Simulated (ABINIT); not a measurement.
CuO:

```
Cu O
1.0
     2.87950    0.00000    0.00000
     0.03907    2.87928    0.00000
     0.01750    0.01724    5.17634
Cu O
2 2
Direct
  0.00000 0.50000 0.00000
  0.50000 0.00000 0.50000
  0.99842 0.00167 0.74989
  0.00158 0.99833 0.25011
```

The cell comes from a database or a generator and needn't be the stable form of this composition.

| Property | Result |
| --- | --- |
| Program | ABINIT 10.8.3 (patched build) |
| Task | single point |
| Functional | PBEsol |
| Potentials or basis | JTH PAW PBE v2.0 |
| Cutoff | 707 eV |
| k mesh | 9 × 9 × 5 |
| Occupations | fermi-dirac, width 0.05 eV |
| Spin | no spin polarisation |

On this cell: pressure -1.8 GPa; largest force 0.013 eV/Å; band gap on the k mesh none (metal or under the smearing width).

The same run follows on a disturbed copy (atoms moved at random, drawn with an rms of 0.05 Å):

```
Cu O
1.0
     2.87950    0.00000    0.00000
     0.03907    2.87928    0.00000
     0.01750    0.01724    5.17634
Cu O
2 2
Direct
  0.98699 0.50655 0.99987
  0.48639 0.00099 0.50254
  0.99593 0.99062 0.74703
  0.00004 0.99172 0.25001
```

Q: What does the disturbed cell give?

A: The energy (extrapolated to zero smearing) moves by +7.8 meV/atom; pressure -1.4 GPa; largest force 0.665 eV/Å; band gap on the k mesh none (metal or under the smearing width).

Forces on the atoms (eV/Å):
```
Cu   0.128 -0.653 -0.012
Cu   0.523 -0.121 -0.314
O   -0.334  0.404  0.283
O   -0.317  0.370  0.044
```

Stress tensor (GPa, compression positive):
```
-0.04  0.04 -0.12
 0.04 -0.62 -0.23
-0.12 -0.23 -3.60
```

Caveats: the PAW data sets were made with another functional, which shifts forces and pressure a little; the run has no spin polarisation; semilocal functionals often make such compounds metallic where correlation or magnetic order opens a gap, which also shifts bond lengths.

Of two timed runs behind this (PBEsol single point; inputs of 4 atoms), the shorter took 5 min of wall time and the longer 5.4 min, on one thread of AMD EPYC 9R45 (Zen 5). Launch command: `abinit run.abi > log 2>&1`. The hosts were shared with other jobs.
